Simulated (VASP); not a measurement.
Input of a VASP 6.6.1 run:

INCAR

```
ADDGRID = F
ALGO = Normal
EDIFF = 1E-8
ENCUT = 900
GGA = PE
ISIF = 2
ISMEAR = 0
LASPH = T
LCHARG = F
LREAL = F
LWAVE = F
NELM = 100
PREC = Accurate
SIGMA = 0.02
```

File KPOINTS:

```
k-points
0
Gamma
  9 9 9
```

The input POSCAR:

```
NaHF2
1.0
    1.7370000000      1.0028574176      4.5833333333
   -1.7370000000      1.0028574176      4.5833333333
    0.0000000000     -2.0057148352      4.5833333333
Na F H
1 2 1
Direct
    0.0000000000      0.0000000000      0.0000000000
    0.5824000000      0.5824000000      0.5824000000
    0.4176000000      0.4176000000      0.4176000000
    0.5000000000      0.5000000000      0.5000000000
```

Potentials or basis: VASP PAW PBE potentials, release 64 (Na_pv, F, H).

Launch:

```sh
$ cat potpaw_PBE.64/Na_pv/POTCAR potpaw_PBE.64/F/POTCAR potpaw_PBE.64/H/POTCAR > POTCAR
$ mpirun -np 1 vasp_std > vasp.out
```

**Question.** What does it give for the pressure?

**Answer.** 2.1 GPa.

**Question.** Estimate the band gap on the k mesh.

**Answer.** 6.96 eV, indirect (least direct gap 7.11 eV).

Stress tensor (GPa, compression positive):
```
1.17 0.00 0.00
0.00 1.17 0.00
0.00 0.00 4.07
```

Caveat: an odd mesh through Γ misses points on the zone boundary, where band edges often lie.

Cost: the PBE single point behind this (4 atoms in its input) needed 9 min of wall time on one MPI rank of AMD EPYC 7571. The host was shared with other jobs.
